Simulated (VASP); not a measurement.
# GaAs (Pmm2) in VASP: notebook

Runs on GaAs. Level: PBE. Tasks: single point.

Everything below comes from runs of VASP 6.6.1. Logs are shortened: lines on timing, memory, paths and dates and some standing lists are left out, and cuts for length are marked.

## Step 1: Starting point

The structure is orthorhombic, space group Pmm2 (No. 25). The conventional cell has a = 2.675 Å, b = 5.269 Å, c = 2.822 Å, α = 90.00°, β = 90.00°, γ = 90.00°. Around As (site symmetry mm2) lie 4 As at 2.68 to 2.82 Å and 2 Ga at 2.82 Å. Ga (site symmetry mm2) has 4 Ga at 2.68 to 2.82 Å and 2 As at 2.82 Å as nearest neighbours.

Measurements of this composition are mostly on another form, of space group No. 216.

## Step 2: Single point, PBE

Contents of INCAR:

```
PREC = Accurate
ENCUT = 450
EDIFF = 1E-6
ISMEAR = 0
SIGMA = 0.02
LREAL = F
LASPH = T
NELM = 60
ALGO = Normal
ISIF = 2
LWAVE = F
LCHARG = F
GGA = PE
```

Contents of KPOINTS:

```
Automatic mesh
0
Gamma
  4 2 4
```

Contents of POSCAR:

```
GaAs
1.0
    2.6750630000      0.0000000000      0.0000000000
    0.0000000000      5.2694780000      0.0000000000
    0.0000000000      0.0000000000      2.8221000000
As Ga
1 1
Direct
    0.0000000000      0.0000000000      0.0006130000
    0.0000000000      0.5000000000      0.6493870000
```

Potentials or basis: VASP PAW PBE potentials, release 64 (As_GW, Ga_d_GW).

Launch:

```sh
$ cat potpaw_PBE.64/As_GW/POTCAR potpaw_PBE.64/Ga_d_GW/POTCAR > POTCAR
$ mpirun -np 1 vasp_std > vasp.out
```

OUTCAR:

```text
PREC = Accurate
   ENCUT = 450
   EDIFF = 1E-6
   ISMEAR = 0
   LREAL = F
   LASPH = T
   NELM = 60
   ISIF = 2
   GGA = PE

 ion  position               nearest neighbor table
   1  0.000  0.000  0.001-   2 2.82   2 2.82
   2  0.000  0.500  0.649-   1 2.82   1 2.82

  LATTYP: Found a simple orthorhombic cell.
 ALAT       =     2.6750630000
 B/A-ratio  =     1.0549658083
 C/A-ratio  =     1.9698519250

  Lattice vectors:

 A1 = (  -2.6750630000,   0.0000000000,   0.0000000000)
 A2 = (   0.0000000000,   0.0000000000,   2.8221000000)
 A3 = (   0.0000000000,   5.2694780000,   0.0000000000)

Analysis of symmetry for initial positions (statically):
=====================================================================
 Subroutine PRICEL returns:
 Original cell was already a primitive cell.

 Routine SETGRP: Setting up the symmetry group for a
 simple orthorhombic supercell.

 Subroutine GETGRP returns: Found  4 space group operations
 (whereof  4 operations were pure point group operations)
 out of a pool of  8 trial point group operations.

The static configuration has the point symmetry C_2v.

Analysis of symmetry for dynamics (positions and initial velocities):
=====================================================================
 Subroutine PRICEL returns:
 Original cell was already a primitive cell.

 Routine SETGRP: Setting up the symmetry group for a
 simple orthorhombic supercell.

 Subroutine GETGRP returns: Found  4 space group operations
 (whereof  4 operations were pure point group operations)
 out of a pool of  8 trial point group operations.

The dynamic configuration has the point symmetry C_2v.

 Subroutine INISYM returns: Found  4 space group operations
 (whereof  4 operations are pure point group operations),
 and found     1 'primitive' translations

----------------------------------------------------------------------------------------

                                     Primitive cell

  volume of cell :      39.7808

  direct lattice vectors                    reciprocal lattice vectors
     2.675063000  0.000000000  0.000000000     0.373822972  0.000000000  0.000000000
     0.000000000  5.269478000  0.000000000     0.000000000  0.189772118  0.000000000
     0.000000000  0.000000000  2.822100000     0.000000000  0.000000000  0.354346054

  length of vectors
     2.675063000  5.269478000  2.822100000     0.373822972  0.189772118  0.354346054

  position of ions in fractional coordinates (direct lattice)
     0.000000000  0.000000000  0.000613000
     0.000000000  0.500000000  0.649387000

  ion indices of the primitive-cell ions
   primitive index   ion index
                 1           1
                 2           2

----------------------------------------------------------------------------------------

 KPOINTS: Automatic mesh

Automatic generation of k-mesh.
 Grid dimensions read from file:
 generate k-points for:    4    2    4

 Generating k-lattice:

  Cartesian coordinates                     Fractional coordinates (reciprocal lattice)
     0.093455743  0.000000000  0.000000000     0.250000000  0.000000000  0.000000000
     0.000000000  0.094886059  0.000000000     0.000000000  0.500000000  0.000000000
     0.000000000  0.000000000  0.088586514     0.000000000  0.000000000  0.250000000

  Length of vectors
     0.093455743  0.094886059  0.088586514

  Shift w.r.t. Gamma in fractional coordinates (k-lattice)
     0.000000000  0.000000000  0.000000000

 Subroutine IBZKPT returns following result:
 ===========================================

 Found     18 irreducible k-points:

 Following reciprocal coordinates:
            Coordinates               Weight
  0.000000  0.000000  0.000000      1.000000
  0.250000  0.000000  0.000000      2.000000
  0.500000  0.000000  0.000000      1.000000
  0.000000  0.500000  0.000000      1.000000
  0.250000  0.500000  0.000000      2.000000
  0.500000  0.500000  0.000000      1.000000
[... 10 lines left out ...]
  0.250000  0.500000  0.500000      2.000000
  0.500000  0.500000  0.500000      1.000000
   k-points           NKPTS =     18   k-points in BZ     NKDIM =     18   number of bands    NBANDS=     13
   number of dos      NEDOS =    301   number of ions     NIONS =      2
   total plane-waves  NPLWV =  14400
   dimension x,y,z NGX =    20 NGY =   36 NGZ =   20
   dimension x,y,z NGXF=    40 NGYF=   72 NGZF=   40
   ions per type =               1   1
   NGX,Y,Z   is equivalent  to a cutoff of  12.43, 11.36, 11.78 a.u.
   NGXF,Y,Z  is equivalent  to a cutoff of  24.86, 22.72, 23.56 a.u.
 SYSTEM =  unknown system
   PREC   = accura    normal or accurate (medium, high low for compatibility)
   ISTART =      0    job   : 0-new  1-cont  2-samecut
   ICHARG =      2    charge: 1-file 2-atom 10-const
   ISPIN  =      1    spin polarized calculation?
   LNONCOLLINEAR =      F non collinear calculations
   LSORBIT =      F    spin-orbit coupling
   LASPH  =      T    aspherical Exc in radial PAW
   ENCUT  =  450.0 eV  33.07 Ry    5.75 a.u.   4.63  9.11  4.88*2*pi/ulx,y,z
   NELM   =     60;   NELMIN=  2; NELMDL= -5     # of ELM steps
   EDIFF  = 0.1E-05   stopping-criterion for ELM
   LREAL  =      F    real-space projection
   EDIFFG = 0.1E-04   stopping-criterion for IOM
   NSW    =      0    number of steps for IOM
   IBRION =     -1    ionic relax: 0-MD 1-quasi-New 2-CG
   NFREE  =      0    steps in history (QN), initial steepest desc. (CG)
   ISIF   =      2    stress and relaxation
   ISYM   =      2    0-nonsym 1-usesym 2-fastsym
   POTIM  = 0.5000    time-step for ionic-motion
   TEBEG  =    0.0;   TEEND  =   0.0 temperature during run
   PSTRESS=    0.0 pullay stress
   NELECT =      18.0000    total number of electrons
   NUPDOWN=      -1.0000    fix difference up-down
   EMIN   =  10.00;   EMAX   =-10.00  energy-range for DOS
   EFERMI =   0.00;   METHOD = LEGACY
   ISMEAR =     0;   SIGMA  =   0.02  broadening in eV -4-tet -1-fermi 0-gaus
   EFERMI_NEDOS =   21; number of points for ismear=-14 and -15
   IALGO  =     38    algorithm
   IMIX   =      4    mixing-type and parameters
     AMIX     =   0.40;   BMIX     =  1.00
     AMIX_MAG =   1.60;   BMIX_MAG =  1.00
  volume/ion in A,a.u.               =      19.89       134.23
  Fermi-wavevector in a.u.,A,eV,Ry     =   1.256824  2.375052 21.491839  1.579606
  Thomas-Fermi vector in A             =   2.390513
   LORBIT       =      0    0 simple, 1 ext, 2 COOP (PROOUT), +10 PAW based schemes
   GGA     = PE    functional components
   LHFCALC =     F    Hartree Fock is set to
   AEXX    =    0.0000 exact exchange contribution
   IVDW    =     0    specifies the selected vdW correction
   LEPSILON=     F    determine dielectric tensor
   LRPA    =     F    only Hartree local field effects (RPA)
 non-spin polarized calculation
 Gauss-broadening in eV      SIGMA  =   0.02
  energy-cutoff  :      450.00
  volume of cell :       39.78
 maximum number of plane-waves:       874
 NGX is ok and might be reduce to    20
   NGX =  9   NGY = 19   NGZ =  9

 number of electron      18.0000009 magnetization

 Free energy of the ion-electron system (eV)
  ---------------------------------------------------
  ext. energy  EPLUGINS =         0.00000000
  ---------------------------------------------------
  free energy    TOTEN  =        -7.13175809 eV

  energy without entropy =       -7.13063458  energy(sigma->0) =       -7.13119633

 E-fermi :   5.1973     XC(G=0): -10.6773

 val. band max:        5.1877930324   @ k =   0.2500   0.0000   0.2500
 cond. band min:       5.3193084945   @ k =   0.5000   0.5000   0.5000
 fundamental gap:      0.1315154621
 Fermi energy:         5.1973317579

 k-point     1 :       0.0000    0.0000    0.0000
  band No.  band energies     occupation
      1      -9.8679      2.00000
      2      -9.7586      2.00000
      3      -9.5086      2.00000
      4      -9.4611      2.00000
      5      -9.3786      2.00000
      6      -8.4084      2.00000
      7      -2.4127      2.00000
      8      -0.2244      2.00000
      9       9.1525      0.00000
     10      10.8936      0.00000
     11      12.2298      0.00000
     12      13.0600      0.00000
     13      15.2346      0.00000

 k-point     2 :       0.2500    0.0000    0.0000
  band No.  band energies     occupation
      1      -9.7383      2.00000
      2      -9.6395      2.00000
      3      -9.5708      2.00000
      4      -9.4983      2.00000
      5      -9.4613      2.00000
      6      -7.2188      2.00000
      7      -1.1603      2.00000
      8       0.9419      2.00000
      9       4.1418      2.00000
     10       9.6187      0.00000
     11      10.1485      0.00000
     12      12.6928      0.00000
     13      14.0458      0.00000

 k-point     3 :       0.5000    0.0000    0.0000
  band No.  band energies     occupation
      1      -9.7072      2.00000
      2      -9.6754      2.00000
      3      -9.5423      2.00000
      4      -9.4881      2.00000
      5      -9.4354      2.00000
      6      -4.9051      2.00000
      7      -0.7513      2.00000
      8       2.2004      2.00000
      9       2.8620      2.00000
     10       3.6331      2.00000
     11       8.8152      0.00000
     12      11.6038      0.00000
     13      15.3489      0.00000

 k-point     4 :       0.0000    0.5000    0.0000
  band No.  band energies     occupation
      1      -9.8613      2.00000
      2      -9.7228      2.00000
      3      -9.5119      2.00000
      4      -9.4614      2.00000
      5      -9.3786      2.00000
      6      -8.1718      2.00000
      7      -4.3278      2.00000
      8       4.6655      2.00000
      9       5.9729      0.00000
     10       9.2900      0.00000
     11      11.0768      0.00000
     12      13.8680      0.00000
     13      14.2156      0.00000

 k-point     5 :       0.2500    0.5000    0.0000
  band No.  band energies     occupation
      1      -9.7347      2.00000
      2      -9.6111      2.00000
      3      -9.5771      2.00000
      4      -9.4996      2.00000
      5      -9.4612      2.00000
      6      -6.9880      2.00000
      7      -3.0541      2.00000
      8       4.4001      2.00000
      9       5.5279      0.00000
     10       7.2812      0.00000
     11       8.5326      0.00000
     12      10.2774      0.00000
     13      15.1650      0.00000
[... 161 lines left out ...]
 k-point    16 :       0.0000    0.5000    0.5000
  band No.  band energies     occupation
      1      -9.7956      2.00000
      2      -9.6891      2.00000
      3      -9.4750      2.00000
      4      -9.4720      2.00000
      5      -9.4500      2.00000
      6      -5.3814      2.00000
      7      -0.5670      2.00000
      8      -0.2781      2.00000
      9       1.2699      2.00000
     10       7.6240      0.00000
     11       9.6049      0.00000
     12      12.8600      0.00000
     13      12.9397      0.00000

 k-point    17 :       0.2500    0.5000    0.5000
  band No.  band energies     occupation
      1      -9.6603      2.00000
      2      -9.6032      2.00000
      3      -9.5856      2.00000
      4      -9.5511      2.00000
      5      -9.4212      2.00000
      6      -4.2032      2.00000
      7       0.5290      2.00000
      8       0.9398      2.00000
      9       2.5095      2.00000
     10       6.7188      0.00000
     11       8.6126      0.00000
     12      10.8459      0.00000
     13      11.8080      0.00000

 k-point    18 :       0.5000    0.5000    0.5000
  band No.  band energies     occupation
      1      -9.7243      2.00000
      2      -9.6485      2.00000
      3      -9.6334      2.00000
      4      -9.4959      2.00000
      5      -9.2523      2.00000
      6      -1.8226      2.00000
      7       1.8520      2.00000
      8       2.2866      2.00000
      9       3.7493      2.00000
     10       5.3193      0.00000
     11       5.4701      0.00000
     12       8.8221      0.00000
     13       9.8282      0.00000

------------------------ aborting loop because EDIFF is reached ----------------------------------------

  FORCE on cell =-STRESS in cart. coord.  units (eV):
  Direction    XX          YY          ZZ          XY          YZ          ZX
  --------------------------------------------------------------------------------------
  -------------------------------------------------------------------------------------
  Total        0.6119701     -1.4328458      0.7398563      0.0000000      0.0000000      0.0000000
  in kB       24.6471527    -57.7080017     29.7977843      0.0000000      0.0000000      0.0000000
  external PRESSURE =      -1.0876882 kB  Pullay stress =       0.0000000 kB

 VOLUME and BASIS-vectors are now :
 -----------------------------------------------------------------------------
  energy-cutoff  :      450.00
  volume of cell :       39.78
      direct lattice vectors                 reciprocal lattice vectors
     2.675063000  0.000000000  0.000000000     0.373822972  0.000000000  0.000000000
     0.000000000  5.269478000  0.000000000     0.000000000  0.189772118  0.000000000
     0.000000000  0.000000000  2.822100000     0.000000000  0.000000000  0.354346054

 POSITION                                       TOTAL-FORCE (eV/Angst)
 -----------------------------------------------------------------------------------
      0.00000      0.00000      0.00173         0.000000      0.000000     -0.150074
      0.00000      2.63474      1.83264         0.000000      0.000000      0.150074
 -----------------------------------------------------------------------------------
    total drift:                                0.000000      0.000000      0.001042

  FREE ENERGIE OF THE ION-ELECTRON SYSTEM (eV)
  ---------------------------------------------------
  free  energy   TOTEN  =        -7.1317580881 eV

  energy  without entropy=       -7.1306345783  energy(sigma->0) =       -7.13119633
```

Wall time 5.6 s (1 thread of Intel Xeon Platinum 8375C at 2.90GHz (Ice Lake), shared host); peak memory 0.14 GiB.

Results:

```
Free energy            : -7.1318 eV
Largest force          : 0.150 eV/Å
Band gap on the k mesh : none (metal or under the smearing width)
```

Forces in eV/Å, atoms in the order of the input:
```
As   0.000  0.000 -0.150
Ga   0.000  0.000  0.150
```

Levels at points of the mesh, in eV from the Fermi level:
| k point | band 6 | band 7 | band 8 | band 9 | band 10 | band 11 | band 12 | band 13 |
| --- | --- | --- | --- | --- | --- | --- | --- | --- |
| (0.00, 0.00, 0.00) | -13.61 | -7.61 | -5.42 | 3.96 | 5.70 | 7.03 | 7.86 | 10.04 |
| (0.50, 0.00, 0.00) | -10.10 | -5.95 | -3.00 | -2.34 | -1.56 | 3.62 | 6.41 | 10.15 |
| (0.00, 0.50, 0.00) | -13.37 | -9.53 | -0.53 | 0.78 | 4.09 | 5.88 | 8.67 | 9.02 |
| (0.50, 0.50, 0.00) | -9.97 | -5.53 | -5.28 | -2.86 | 2.85 | 4.50 | 6.53 | 7.87 |
| (0.00, 0.00, 0.50) | -10.76 | -6.60 | -3.02 | -2.10 | -1.92 | 1.28 | 7.67 | 12.45 |
| (0.50, 0.00, 0.50) | -7.18 | -3.46 | -3.26 | 0.20 | 0.72 | 1.48 | 1.80 | 4.60 |
| (0.00, 0.50, 0.50) | -10.58 | -5.76 | -5.48 | -3.93 | 2.43 | 4.41 | 7.66 | 7.74 |
| (0.50, 0.50, 0.50) | -7.02 | -3.35 | -2.91 | -1.45 | 0.12 | 0.27 | 3.62 | 4.63 |

Caveat: the k mesh is coarse (spacing up to 0.60 Å⁻¹), so the values aren't converged; the cutoff is under 1.25 times the usual one of these potentials, so pressure, stress and relaxed cells hold a basis-set (Pulay) error.

(Continued in part 2 of 2.)
